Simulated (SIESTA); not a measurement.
Runs of SIESTA 5.4.2 on AlRh. It takes space group Pm-3m (No. 221, cubic). The conventional cell has a = 2.977 Å, b = 2.977 Å, c = 2.977 Å, α = 90.00°, β = 90.00°, γ = 90.00°. Around Rh (site symmetry m-3m) lie 8 Al at 2.58 Å. Al (site symmetry m-3m) has 8 Rh at 2.58 Å as nearest neighbours. The cell comes from a database or a generator and needn't be the stable form of this composition.

```tsv
task	level	potentials or basis	cell	k mesh	optimiser	force tolerance	stress tolerance (GPa)	grid cutoff	gap on the mesh (eV)	pressure (GPa)	V0 of scaled cells (Å³/atom)	B0 (GPa)
band structure	LDA	PseudoDojo 0.4 standard (LDA files), DZP (energy shift 0.003 Ry; two zetas on semicore shells)	as given	9 × 9 × 9	-	-	-	800 Ry	none	(a)	-	-
equation of state	LDA	PseudoDojo 0.4 standard (LDA files), DZP (energy shift 0.003 Ry; two zetas on semicore shells)	as given	9 × 9 × 9	-	-	-	800 Ry	-	-	12.88	226
relaxation of cell and atoms	PBEsol	PseudoDojo 0.4 standard (PBEsol files), DZP (energy shift 0.003 Ry; two zetas on semicore shells)	relaxed	7 × 7 × 7	Broyden	0.01 eV/Å	0.05	1200 Ry	none	0.0	-	-
equation of state	PBEsol	PseudoDojo 0.4 standard (PBEsol files), DZP (energy shift 0.003 Ry; two zetas on semicore shells)	as given	9 × 9 × 9	-	-	-	800 Ry	-	-	(b)	214
```

Alike in all rows: no spin polarisation; smearing fermi-dirac 0.05 eV; energy shift 0.003 Ry.

Task: Estimate the missing entries.

Result: (a) -5.2; (b) 13.19.

Caveats: the basis of atomic orbitals isn't converged, which shifts pressures, moduli and gaps.

A k mesh can miss the band edges, and the runs leave out spin-orbit coupling on Rh.

A gap of «none» marks a metal or a gap under the smearing width.

Not every run made on this cell is shown here.

Wall time of the runs with 2 atoms in the input: LDA band structure, 1.8 min; PBEsol cell relaxation, 5 min; LDA equation of state, 12 min; PBEsol equation of state, 15 min. They ran on one thread of various Arm Neoverse and Intel Xeon processors. Each time covers all that its run computed. The hosts were shared with other jobs.
